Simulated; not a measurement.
YCu (Pm-3m): electronic heat capacity and spin susceptibility from the density of states

All numbers below come from an electronic-structure code, DFT r2SCAN, scalar-relativistic, plane waves, PAW.

Cutoff 500 eV; k points 12×12×12 on the computed 2-atom cell (Γ-centred); Gaussian smearing, width 0.10 eV; no spin polarisation.

Relaxed cell: Pm-3m, a = 3.463 Å, b = 3.463 Å, c = 3.463 Å, α = 90.00°, β = 90.00°, γ = 90.00°, 2 atoms in the primitive cell. Whether it is the stable form of this composition wasn't checked.

The density of states at the Fermi level is 1.081 states/eV in the cell of 2 atoms (1 formula unit; both spins, tetrahedra on a 18×18×18 mesh).

**Question.** What Sommerfeld coefficient and Pauli susceptibility does this give?

**Answer.** Per formula unit N(E_F) = 1.081 states/eV. γ = (π²/3) k_B² N(E_F) N_A = 2.357 mJ/(mol K²) per state/eV, so γ = 2.5 mJ/(mol K²), a mole of formula units. χ_P = μ_B² N(E_F) N_A = 3.23×10⁻⁵ emu/mol per state/eV gives 3.5×10⁻⁵ emu/mol. This is the bare band result: a measured γ of the same phase is as a rule larger by a factor 1 + λ from phonons and spin fluctuations, the spin part of χ is larger by the Stoner factor, and a measured χ also holds orbital and core terms. N(E_F) at one energy is sensitive to the mesh where the density of states has sharp peaks.

Cost: 1 run of about 0.56 core-minutes, on Arm Neoverse V1 (shared hosts).